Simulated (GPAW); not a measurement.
Crystal: CdSe (Cadmoselite).

```
Cd Se
1.0
     4.30000    0.00000    0.00000
    -2.15000    3.72391    0.00000
     0.00000    0.00000    7.02000
Cd Se
2 2
Direct
  0.66667 0.33333 0.50000
  0.33333 0.66667 0.00000
  0.66667 0.33333 0.88500
  0.33333 0.66667 0.38500
```

* Program: GPAW 26.7.0
* Task: relaxation of cell and atoms
* Functional: RPBE
* Dispersion: D4
* Potentials or basis: the program's PAW data sets (release 1.2.1) made for this functional
* Cutoff: 600 eV
* Basis: pw
* k mesh: 5 × 5 × 3
* Occupations: fermi-dirac, width 0.05 eV
* Spin: no spin polarisation

At the start: pressure 0.8 GPa; volume 28.10 Å³/atom.

**Question.** How do energy, volume and symmetry change on relaxing?

**Answer.** Over 6 steps the energy falls by 5.8 meV/atom and the volume is 28.46 Å³/atom (+1.3 %); space group P6_3mc (No. 186, to 0.05 Å).

The path:
| step | energy change (eV) | largest force (eV/Å) | pressure (GPa) | volume (Å³) |
| --- | --- | --- | --- | --- |
| 1 | 0.0000 | 0.2882 | 0.78 | 112.41 |
| 2 | -0.0066 | 0.2458 | 0.68 | 112.58 |
| 3 | -0.0229 | 0.0187 | 0.19 | 113.52 |
| 4 | -0.0230 | 0.0023 | 0.19 | 113.52 |
| 5 | -0.0232 | 0.0064 | 0.16 | 113.58 |
| 6 | -0.0234 | 0.0151 | 0.05 | 113.82 |

Final structure:
```
Cd Se
1.0
     4.32896    0.00000    0.00000
    -2.16448    3.74899    0.00000
     0.00000    0.00000    7.01355
Cd Se
2 2
Direct
  0.66667 0.33333 0.50358
  0.33333 0.66667 0.00358
  0.66667 0.33333 0.88142
  0.33333 0.66667 0.38141
```

Caveat: the real-space grid changes only in steps as the cell moves.

Cost: the RPBE+D4 cell relaxation behind this (4 atoms in its input) took 42 s of wall time on one thread of AMD EPYC 9R45 (Zen 5). The host was shared, so the time is rough.
